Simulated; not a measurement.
## PrSn3: single point with PBE

PrSn3:

```
CELL_PARAMETERS angstrom
4.71600 0.00000 0.00000
0.00000 4.71600 0.00000
0.00000 0.00000 4.71600
ATOMIC_POSITIONS crystal
Pr 0.00000 0.00000 0.00000
Sn 0.50000 0.50000 0.00000
Sn 0.50000 0.00000 0.50000
Sn 0.00000 0.50000 0.50000
```

```json
{
  "Program": "unnamed code",
  "Task": "single point",
  "Functional": "PBE",
  "Potentials or basis": "built-in PAW",
  "Cutoff": "420 eV (not typed: the program's choice for these potentials)",
  "k mesh": "5 × 5 × 5",
  "Occupations": "fermi-dirac, width 0.05 eV",
  "Spin": "collinear spin, ferromagnetic start",
  "Starting moments": "[0.5, 0.0, 0.0, 0.0] μB",
  "Fixed moment": "0.5 μB"
}
```

```json
{
 "Pressure": "0.0 GPa",
 "Net moment": "0.50 μB per cell",
 "Absolute moment": "1.76 μB per cell",
 "Site moments": "Pr +1.10; Sn -0.12 μB"
}
```

It took 11 s on 2 threads of Arm Neoverse V1, with other jobs on the host, peak memory 0.41 GiB.

Caveat: the magnetic or orbital state may not be the lowest; the total moment is fixed, so each spin has its own Fermi level; the thresholds are loose for stress. The state reached can hang on the start; a lower one may exist.
